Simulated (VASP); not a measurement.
# HfS2 (P-3m1) in VASP: further runs, part 2 of 3

VASP 6.6.1.

## Step 4: Band structure, MS2

Contents of INCAR:

```
PREC     = Accurate       # precision mode
ENCUT    = 520            # plane-wave cutoff, eV
EDIFF    = 1E-6           # SCF threshold, eV
ISMEAR   = -1             # smearing method
SIGMA    = 0.05           # smearing width, eV
LREAL    = False          # projectors in reciprocal space
LASPH    = True           # aspherical terms in the spheres
NELM     = 80             # most SCF steps
ALGO     = Normal         # electronic algorithm
ISIF     = 2              # what is computed and relaxed
LWAVE    = False          # write WAVECAR
LCHARG   = False          # write CHGCAR
LMAXMIX  = 4              # l up to which the mixer works
METAGGA  = MS2            # meta-GGA
LMIXTAU  = True
```

Contents of KPOINTS:

```
Automatic mesh
0
Gamma
  8 8 5
```

Contents of POSCAR:

```
HfS2
1.0
    3.6396641800      0.0000000000      0.0000000000
   -1.8198320900      3.1520416411      0.0000000000
    0.0000000000      0.0000000000      6.0555624700
Hf S
1 2
Direct
    0.0000000000      0.0000000000      0.0000000000
    0.3333333333      0.6666666667      0.2360479500
    0.6666666667      0.3333333333      0.7639520500
```

Contents of KPOINTS_OPT:

```
path GMKGALHA,LM,KH
20
line-mode
reciprocal
 0.0000000000  0.0000000000  0.0000000000  G
 0.5000000000  0.0000000000  0.0000000000  M

 0.5000000000  0.0000000000  0.0000000000  M
 0.3333333333  0.3333333333  0.0000000000  K

 0.3333333333  0.3333333333  0.0000000000  K
 0.0000000000  0.0000000000  0.0000000000  G

 0.0000000000  0.0000000000  0.0000000000  G
 0.0000000000  0.0000000000  0.5000000000  A

 0.0000000000  0.0000000000  0.5000000000  A
 0.5000000000  0.0000000000  0.5000000000  L

 0.5000000000  0.0000000000  0.5000000000  L
 0.3333333333  0.3333333333  0.5000000000  H

 0.3333333333  0.3333333333  0.5000000000  H
 0.0000000000  0.0000000000  0.5000000000  A

 0.5000000000  0.0000000000  0.5000000000  L
 0.5000000000  0.0000000000  0.0000000000  M

 0.3333333333  0.3333333333  0.0000000000  K
 0.3333333333  0.3333333333  0.5000000000  H
```

Potentials or basis: VASP PAW PBE potentials, release 64 (Hf_pv, S).

Run with:

```
> cat potpaw_PBE.64/Hf_pv/POTCAR potpaw_PBE.64/S/POTCAR > POTCAR
> mpirun -np 1 vasp_std > vasp.out
```

OUTCAR:

```text
PREC = Accurate
   ENCUT = 520
   EDIFF = 1E-6
   ISMEAR = -1
   LREAL = False
   LASPH = True
   NELM = 80
   ISIF = 2
   METAGGA = MS2

 ion  position               nearest neighbor table
   1  0.000  0.000  0.000-   2 2.54   3 2.54   2 2.54   3 2.54   3 2.54   2 2.54
   2  0.333  0.667  0.236-   1 2.54   1 2.54   1 2.54
   3  0.667  0.333  0.764-   1 2.54   1 2.54   1 2.54

  LATTYP: Found a hexagonal cell.
 ALAT       =     3.6396641800
 C/A-ratio  =     1.6637695596

  Lattice vectors:

 A1 = (   3.6396641800,   0.0000000000,   0.0000000000)
 A2 = (  -1.8198320900,   3.1520416411,   0.0000000000)
 A3 = (   0.0000000000,   0.0000000000,   6.0555624700)

Analysis of symmetry for initial positions (statically):
=====================================================================
 Subroutine PRICEL returns:
 Original cell was already a primitive cell.

 Routine SETGRP: Setting up the symmetry group for a
 hexagonal supercell.

 Subroutine GETGRP returns: Found 12 space group operations
 (whereof 12 operations were pure point group operations)
 out of a pool of 24 trial point group operations.

The static configuration has the point symmetry D_3d.

Analysis of symmetry for dynamics (positions and initial velocities):
=====================================================================
 Subroutine PRICEL returns:
 Original cell was already a primitive cell.

 Routine SETGRP: Setting up the symmetry group for a
 hexagonal supercell.

 Subroutine GETGRP returns: Found 12 space group operations
 (whereof 12 operations were pure point group operations)
 out of a pool of 24 trial point group operations.

The dynamic configuration has the point symmetry D_3d.

 Subroutine INISYM returns: Found 12 space group operations
 (whereof 12 operations are pure point group operations),
 and found     1 'primitive' translations

----------------------------------------------------------------------------------------

                                     Primitive cell

  volume of cell :      69.4717

  direct lattice vectors                    reciprocal lattice vectors
     3.639664180  0.000000000  0.000000000     0.274750623  0.158627346  0.000000000
    -1.819832090  3.152041641  0.000000000     0.000000000  0.317254692  0.000000000
     0.000000000  0.000000000  6.055562470     0.000000000  0.000000000  0.165137426

  length of vectors
     3.639664180  3.639664180  6.055562470     0.317254692  0.317254692  0.165137426

  position of ions in fractional coordinates (direct lattice)
     0.000000000  0.000000000  0.000000000
     0.333333333  0.666666667  0.236047950
     0.666666667  0.333333333  0.763952050

  ion indices of the primitive-cell ions
   primitive index   ion index
                 1           1
                 2           2
                 3           3

----------------------------------------------------------------------------------------

 KPOINTS: Automatic mesh

Automatic generation of k-mesh.
 Grid dimensions read from file:
 generate k-points for:    8    8    5

 Generating k-lattice:

  Cartesian coordinates                     Fractional coordinates (reciprocal lattice)
     0.034343828  0.019828418  0.000000000     0.125000000  0.000000000  0.000000000
[... 43 lines left out ...]
   total plane-waves  NPLWV =  37632
   dimension x,y,z NGX =    28 NGY =   28 NGZ =   48
   dimension x,y,z NGXF=    56 NGYF=   56 NGZF=   96
   ions per type =               1   2
   NGX,Y,Z   is equivalent  to a cutoff of  12.79, 12.79, 13.18 a.u.
   NGXF,Y,Z  is equivalent  to a cutoff of  25.58, 25.58, 26.36 a.u.
 SYSTEM =  unknown system
   PREC   = accura    normal or accurate (medium, high low for compatibility)
   ISTART =      0    job   : 0-new  1-cont  2-samecut
   ICHARG =      2    charge: 1-file 2-atom 10-const
   ISPIN  =      1    spin polarized calculation?
   LNONCOLLINEAR =      F non collinear calculations
   LSORBIT =      F    spin-orbit coupling
   LASPH  =      T    aspherical Exc in radial PAW
   ENCUT  =  520.0 eV  38.22 Ry    6.18 a.u.   6.77  6.77 11.26*2*pi/ulx,y,z
   NELM   =     80;   NELMIN=  2; NELMDL= -5     # of ELM steps
   EDIFF  = 0.1E-05   stopping-criterion for ELM
   LREAL  =      F    real-space projection
   EDIFFG = 0.1E-04   stopping-criterion for IOM
   NSW    =      0    number of steps for IOM
   IBRION =     -1    ionic relax: 0-MD 1-quasi-New 2-CG
   NFREE  =      0    steps in history (QN), initial steepest desc. (CG)
   ISIF   =      2    stress and relaxation
   ISYM   =      2    0-nonsym 1-usesym 2-fastsym
   POTIM  = 0.5000    time-step for ionic-motion
   TEBEG  =    0.0;   TEEND  =   0.0 temperature during run
   PSTRESS=    0.0 pullay stress
   NELECT =      22.0000    total number of electrons
   NUPDOWN=      -1.0000    fix difference up-down
   EMIN   =  10.00;   EMAX   =-10.00  energy-range for DOS
   EFERMI =   0.00;   METHOD = LEGACY
   ISMEAR =    -1;   SIGMA  =   0.05  broadening in eV -4-tet -1-fermi 0-gaus
   EFERMI_NEDOS =   21; number of points for ismear=-14 and -15
   IALGO  =     38    algorithm
   IMIX   =      4    mixing-type and parameters
     AMIX     =   0.40;   BMIX     =  1.00
     AMIX_MAG =   1.60;   BMIX_MAG =  1.00
  volume/ion in A,a.u.               =      23.16       156.27
  Fermi-wavevector in a.u.,A,eV,Ry     =   1.115869  2.108686 16.941474  1.245163
  Thomas-Fermi vector in A             =   2.252478
   LORBIT       =      0    0 simple, 1 ext, 2 COOP (PROOUT), +10 PAW based schemes
   METAGGA = MS2    functional components
   LHFCALC =     F    Hartree Fock is set to
   AEXX    =    0.0000 exact exchange contribution
   IVDW    =     0    specifies the selected vdW correction
   LEPSILON=     F    determine dielectric tensor
   LRPA    =     F    only Hartree local field effects (RPA)
 non-spin polarized calculation
  energy-cutoff  :      520.00
  volume of cell :       69.47
 maximum number of plane-waves:      1894
 NGX is ok and might be reduce to    28
   NGX = 13   NGY = 13   NGZ = 23

 number of electron      21.9999999 magnetization

 Free energy of the ion-electron system (eV)
  ---------------------------------------------------
  ext. energy  EPLUGINS =         0.00000000
  ---------------------------------------------------
  free energy    TOTEN  =       -15.86492320 eV

  energy without entropy =      -15.86492314  energy(sigma->0) =      -15.86492317

 E-fermi :   3.3008     XC(G=0):  -9.8262

 val. band max:        2.6045892175   @ k =   0.1250  -0.0000   0.0000
 cond. band min:       4.0064792821   @ k =   0.5000  -0.0000   0.4000
 fundamental gap:      1.4018900646
 Fermi energy:         3.3007789737

 k-point     1 :       0.0000    0.0000    0.0000
  band No.  band energies     occupation
      1     -28.0662      2.00000
      2     -27.9270      2.00000
      3     -27.9270      2.00000
      4     -11.0207      2.00000
      5      -9.3694      2.00000
      6      -1.9934      2.00000
      7      -0.2026      2.00000
      8      -0.2026      2.00000
      9       2.5276      2.00000
     10       2.5276      2.00000
     11       2.5524      2.00000
     12       4.8229      0.00000
     13       4.8229      0.00000
     14       5.5465      0.00000
[... 401 lines left out ...]
      2     -28.0240      2.00000
      3     -28.0101      2.00000
      4      -9.6244      2.00000
      5      -9.5373      2.00000
      6      -1.5117      2.00000
      7      -0.9020      2.00000
      8      -0.2431      2.00000
      9       0.3052      2.00000
     10       0.4998      2.00000
     11       1.3517      2.00000
     12       5.3673      0.00000
     13       5.9752      0.00000
     14       6.8136      0.00000
     15       8.3403      0.00000

 [... further k-points ...]

------------------------ aborting loop because EDIFF is reached ----------------------------------------

  FORCE on cell =-STRESS in cart. coord.  units (eV):
  Direction    XX          YY          ZZ          XY          YZ          ZX
  --------------------------------------------------------------------------------------
  -------------------------------------------------------------------------------------
  Total       -0.4547418     -0.4547418      0.0427450      0.0000000      0.0000000      0.0000000
  in kB      -10.4873976    -10.4873976      0.9857985      0.0000000      0.0000000      0.0000000
  external PRESSURE =      -6.6629989 kB  Pullay stress =       0.0000000 kB

 VOLUME and BASIS-vectors are now :
 -----------------------------------------------------------------------------
  energy-cutoff  :      520.00
  volume of cell :       69.47
      direct lattice vectors                 reciprocal lattice vectors
     3.639664180  0.000000000  0.000000000     0.274750623  0.158627346  0.000000000
    -1.819832090  3.152041641  0.000000000     0.000000000  0.317254692  0.000000000
     0.000000000  0.000000000  6.055562470     0.000000000  0.000000000  0.165137426

 POSITION                                       TOTAL-FORCE (eV/Angst)
 -----------------------------------------------------------------------------------
      0.00000      0.00000      0.00000         0.000000      0.000000      0.000000
     -0.00000      2.10136      1.42940         0.000000      0.000000     -0.051931
      1.81983      1.05068      4.62616        -0.000000      0.000000      0.051931
 -----------------------------------------------------------------------------------
    total drift:                                0.000000     -0.000000     -0.000000

  FREE ENERGIE OF THE ION-ELECTRON SYSTEM (eV)
  ---------------------------------------------------
  free  energy   TOTEN  =       -15.8649232026 eV

  energy  without entropy=      -15.8649231352  energy(sigma->0) =      -15.86492317
```

Wall time 7.6 min (1 thread of Intel Xeon Platinum 8488C (Sapphire Rapids), shared host); peak memory 0.23 GiB.

What came out:

| Property | Result |
| --- | --- |
| Free energy | -15.8649 eV |
| Pressure | -0.7 GPa |
| Largest force | 0.052 eV/Å |
| Band gap on the k mesh | 1.40 eV, indirect (least direct gap 2.13 eV) |
| Band gap along the path | 1.38 eV, indirect (least direct gap 2.18 eV) |

Forces on the atoms (eV/Å):
```
Hf   0.000  0.000  0.000
S    0.000  0.000 -0.052
S    0.000  0.000  0.052
```

Levels at the corners of the path, in eV from the valence-band top:
```
point  band 7  band 8  band 9  band 10  band 11  band 12  band 13  band 14  band 15
    Γ   -2.81   -2.81   -0.08    -0.08    -0.06     2.22     2.22     2.94     6.00
    M   -2.90   -2.50   -2.39    -1.76    -1.29     1.52     4.23     4.24     6.79
    M   -2.90   -2.50   -2.39    -1.76    -1.29     1.52     4.23     4.24     6.79
    K   -3.49   -3.49   -2.05    -2.05    -1.67     2.82     3.92     3.92     6.18
    K   -3.49   -3.49   -2.05    -2.05    -1.67     2.82     3.92     3.92     6.18
    Γ   -2.81   -2.81   -0.08    -0.08    -0.06     2.22     2.22     2.94     6.00
    Γ   -2.81   -2.81   -0.08    -0.08    -0.06     2.22     2.22     2.94     6.00
    A   -2.78   -2.78   -1.57    -0.17    -0.17     2.19     2.19     3.22     6.31
    A   -2.78   -2.78   -1.57    -0.17    -0.17     2.19     2.19     3.22     6.31
    L   -3.35   -2.61   -2.29    -1.12    -0.93     1.38     4.22     4.28     6.33
    L   -3.35   -2.61   -2.29    -1.12    -0.93     1.38     4.22     4.28     6.33
    H   -3.63   -3.63   -2.06    -1.79    -1.79     2.98     3.65     3.65     6.66
    H   -3.63   -3.63   -2.06    -1.79    -1.79     2.98     3.65     3.65     6.66
    A   -2.78   -2.78   -1.57    -0.17    -0.17     2.19     2.19     3.22     6.31
    L   -3.35   -2.61   -2.29    -1.12    -0.93     1.38     4.22     4.28     6.33
    M   -2.90   -2.50   -2.39    -1.76    -1.29     1.52     4.23     4.24     6.80
    K   -3.49   -3.49   -2.05    -2.05    -1.67     2.82     3.92     3.92     6.18
    H   -3.63   -3.63   -2.06    -1.79    -1.79     2.98     3.65     3.65     6.66
```

Caveat: the PAW data sets were made with another functional, which shifts forces and pressure a little; spin-orbit coupling is left out, which moves the levels of the heavy elements.

## Step 5: Born charges and dielectric tensor, PBE

Contents of INCAR:

```
ALGO = Normal
EDIFF = 1E-8
ENCUT = 520
GGA = PE
IBRION = 8
ISIF = 2
ISMEAR = 0
LASPH = True
LCHARG = False
LEPSILON = True
LREAL = False
LWAVE = False
NELM = 100
PREC = Accurate
SIGMA = 0.02
```

Contents of KPOINTS:

```
k-points
0
Gamma
  8 8 5
```

POSCAR is that of step 4.

Potentials or basis: VASP PAW PBE potentials, release 64 (Hf_pv, S).

Run with:

```
> cat potpaw_PBE.64/Hf_pv/POTCAR potpaw_PBE.64/S/POTCAR > POTCAR
> mpirun -np 1 vasp_std > vasp.out
```

OUTCAR:

```text
EDIFF = 1E-8
   ENCUT = 520
   GGA = PE
   IBRION = 8
   ISIF = 2
   ISMEAR = 0
   LASPH = True
   LEPSILON = True
   LREAL = False
   NELM = 100
   PREC = Accurate

 ion  position               nearest neighbor table
   1  0.000  0.000  0.000-   2 2.54   3 2.54   2 2.54   3 2.54   3 2.54   2 2.54
   2  0.333  0.667  0.236-   1 2.54   1 2.54   1 2.54
   3  0.667  0.333  0.764-   1 2.54   1 2.54   1 2.54

  LATTYP: Found a hexagonal cell.
 ALAT       =     3.6396641800
 C/A-ratio  =     1.6637695596

  Lattice vectors:
[... 827 lines left out ...]
             X         Y         Z           dx          dy          dz
      0.000000  0.000000  0.000000    -0.370939   -0.773759    0.000000
     -0.000000  2.101361  1.429403    -0.156970   -0.327431    0.000000
      1.819832  1.050681  4.626159    -0.156970   -0.327431    0.000000

--------------------------------------------------------------------------------------------------------

 MACROSCOPIC STATIC DIELECTRIC TENSOR IONIC CONTRIBUTION
 ------------------------------------------------------
          31.531098    -0.000000    -0.000000
          -0.000000    31.531098    -0.000000
          -0.000000    -0.000000     0.496516
 ------------------------------------------------------

 ELASTIC MODULI CONTR FROM IONIC RELAXATION (kBar)
 Direction    XX          YY          ZZ          XY          YZ          ZX
 --------------------------------------------------------------------------------
 XX        -479.7653   -318.6906   -631.5262      0.0000    247.5738     -0.0000
 YY        -318.6906   -479.7653   -631.5262      0.0000   -247.5738     -0.0000
 ZZ        -631.5262   -631.5262   -998.9915      0.0000      0.0000     -0.0000
 XY           0.0000      0.0000      0.0000    -80.5373      0.0000    227.1196
 YZ         247.5738   -247.5738      0.0000      0.0000   -761.0484     -0.0000
 ZX          -0.0000     -0.0000     -0.0000    227.1196     -0.0000   -640.4898
 --------------------------------------------------------------------------------

 PIEZOELECTRIC TENSOR IONIC CONTR  for field in x, y, z        (C/m^2)
          XX          YY          ZZ          XY          YZ          ZX
  --------------------------------------------------------------------------------
  x    -0.00000     0.00000    -0.00000     0.00000     0.00000    -0.00000
  y    -0.00000     0.00000     0.00000    -0.00000     0.00000     0.00000
  z    -0.00000    -0.00000    -0.00000    -0.00000     0.00000     0.00000
```

OSZICAR:

```text
N       E                     dE             d eps       ncg     rms          rms(c)
DAV:   1     0.959607083164E+02    0.95961E+02   -0.11143E+04  1208   0.130E+03
DAV:   2    -0.189430172863E+02   -0.11490E+03   -0.11220E+03  1557   0.257E+02
DAV:   3    -0.246718484066E+02   -0.57288E+01   -0.57186E+01  1662   0.527E+01
DAV:   4    -0.247430095103E+02   -0.71161E-01   -0.71136E-01  1637   0.678E+00
[... 12 lines left out ...]
RMM:   8    -0.125755432461E+00   -0.35834E-05   -0.11909E-07  2269   0.998E-04    0.715E-04
RMM:   9    -0.125758058517E+00   -0.26261E-05   -0.41008E-08  2196   0.549E-04    0.209E-04
RMM:  10    -0.125757507657E+00    0.55086E-06    0.17450E-07  2323   0.275E-04    0.934E-05
RMM:  11    -0.125757521755E+00   -0.14098E-07    0.13619E-08  2271   0.186E-04    0.348E-05
RMM:  12    -0.125757520451E+00    0.13039E-08    0.25303E-08  2356   0.152E-04    0.221E-05
 Linear response finished
```

Run time: 12 min. Hardware: 1 thread of Intel Xeon 6975P-C (Granite Rapids), shared host; peak memory 0.52 GiB.

What came out:

```yaml
Band_gap_on_the_k_mesh: 1.22 eV, indirect (least direct gap 1.93 eV)
Electronic_dielectric_tensor_diagonal: 10.21, 10.21, 4.54
Born_charges_mean_of_the_diagonal: Hf +5.17; S -2.59 e
Highest_phonon_frequency_at_Γ_LO-TO_splitting_left_out: 322 cm⁻¹
```

Phonon frequencies in cm⁻¹ (negative: imaginary):
| q point | frequencies |
| --- | --- |
| (0.000, 0.000, 0.000) | 0 0 0 151 151 259 259 301 322 |

Electronic dielectric tensor:
```
10.21  0.00  0.00
 0.00 10.21  0.00
 0.00  0.00  4.54
```

Born effective charge tensors (e):
atom 1, Hf
```
6.89 0.00 0.00
0.00 6.89 0.00
0.00 0.00 1.73
```
atom 2, S
```
-3.45  0.00  0.00
 0.00 -3.45  0.00
 0.00  0.00 -0.87
```
atom 3, S
```
-3.45  0.00  0.00
 0.00 -3.45  0.00
 0.00  0.00 -0.87
```

Caveat: spin-orbit coupling is left out, which moves the levels of the heavy elements; an odd mesh through Γ misses points on the zone boundary, where band edges often lie; this functional lacks dispersion, which binds the layers, so the pressure and a relaxed spacing across them are unreliable.

[end of part 2 of 3]
